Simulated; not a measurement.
VSe under changes of volume

One of the cells (16.645 Å³/atom); the others are scaled copies at fixed shape and fractional positions:

```xyz
4
Lattice="3.5820 0.0000 0.0000 -1.7910 3.1021 0.0000 0.0000 0.0000 5.9920" Properties=species:S:1:pos:R:3 pbc="T T T"
Se    1.7910    1.0340    4.4940
Se    0.0000    2.0681    1.4980
V     0.0000    0.0000    2.9960
V     0.0000    0.0000    0.0000
```

```yaml
Program: an electronic-structure code
Functional: PBE
Potentials_or_basis: built-in PAW
Cutoff: "420 eV (not typed: the program's choice for these potentials)"
k_mesh: 9 × 9 × 5
Occupations: fermi-dirac, width 0.05 eV
Spin: collinear spin, ferromagnetic start
Starting_moments: "[0.0, 0.0, 2.0, 2.0] μB"
```

```tsv
volume (Å³/atom)	energy over the lowest point (meV/atom)	pressure (GPa)	moment (μB per cell)
15.647	64.99	10.7	3.21
15.980	45.37	8.5	3.49
16.312	?	?	?
16.645	15.59	5.5	4.21
16.978	5.65	3.6	4.36
17.311	0.00	1.7	4.47
```

What does the run at 16.312 Å³/atom give?

Energy over the lowest point 29.46 meV/atom; pressure 7.0 GPa; moment 3.87 μB per cell.

Worked out: A Birch-Murnaghan fit of order 3 (a polynomial in V^(-2/3)) to the other rows has its minimum at 17.62 Å³/atom, just outside them, with B0 = V·E''(V) = 105 GPa (rough, since the energies scatter) at fixed shape and positions, which overstates the stiffness. It gives 28.81 meV/atom at 16.312 Å³/atom, against the run's 29.46, and -dE/dV = 7.2 GPa, against 7.0. A parabola through the other rows of the moment, of slope 0.893 μB per Å³/atom there, gives 3.90 μB, against the run's 3.87.

Energies are extrapolated to zero smearing.

Cost: 6 timed runs behind this (PBE single point; inputs of 4 atoms) took 8 to 26 s of wall time each (median 10 s), on 2 threads of Arm Neoverse V1. Launch command: `dft run input.yaml --threads 2 --pin off --max-ram 5120MiB --backend cpu --events-out ev --progress --plain --runs-dir out`. The hosts were shared, so the times are rough. The program was a development build.
